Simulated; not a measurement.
Crystal: Fe3RhN.

```
Rh Fe N
1.0
     3.83944    0.00000    0.00000
     0.00000    3.83944    0.00000
     0.00000    0.00000    3.83944
Rh Fe N
1 3 1
Direct
  0.00000 0.00000 0.00000
  0.50000 0.00000 0.50000
  0.50000 0.50000 0.00000
  0.00000 0.50000 0.50000
  0.50000 0.50000 0.50000
```

The cell comes from a database or a generator and needn't be the stable form of this composition.

Base run:

```yaml
Program: an electronic-structure code
Functional: PBE
Potentials_or_basis: built-in PAW
Cutoff: "420 eV (not typed: the program's choice for these potentials)"
k_mesh: 6 × 6 × 6
Occupations: fermi-dirac, width 0.05 eV
Spin: collinear spin, ferromagnetic start
Starting_moments: "[1.2, 6.0, 6.0, 6.0, 0.0] μB"
Fixed_moment: 19.2 μB
```

Its results: pressure 103.5 GPa; site moments Rh +2.73; Fe +3.81; N +0.97 μB.

Question: The run is repeated on the same cell with these changes: fixed moment from 19.2 μB to 4.8 μB; moments at the start from [1.2, 6.0, 6.0, 6.0, 0.0] to [0.3, 1.5, 1.5, 1.5, 0.0]. What comes out?

Answer: Pressure -12.9 GPa; site moments Rh +0.26; Fe +1.47; N -0.04 μB.

Caveats: the total moment is fixed, so each spin has its own Fermi level; only a ferromagnetic start was run, and an antiferromagnetic order may lie lower in energy; the thresholds are loose for stress; the pressure on the cell as given is tens of GPa (some runs).

Run times: of two timed runs behind this (PBE single point; inputs of 5 atoms), the shorter needed 3.8 s of wall time and the longer 5.3 s, on 2 threads of Arm Neoverse V2. Launch command: `dft run input.yaml --threads 2 --pin off --max-ram 5632MiB --backend cpu --events-out ev --progress --plain --runs-dir out`. The hosts were shared, so the times are rough. The program was a development build.
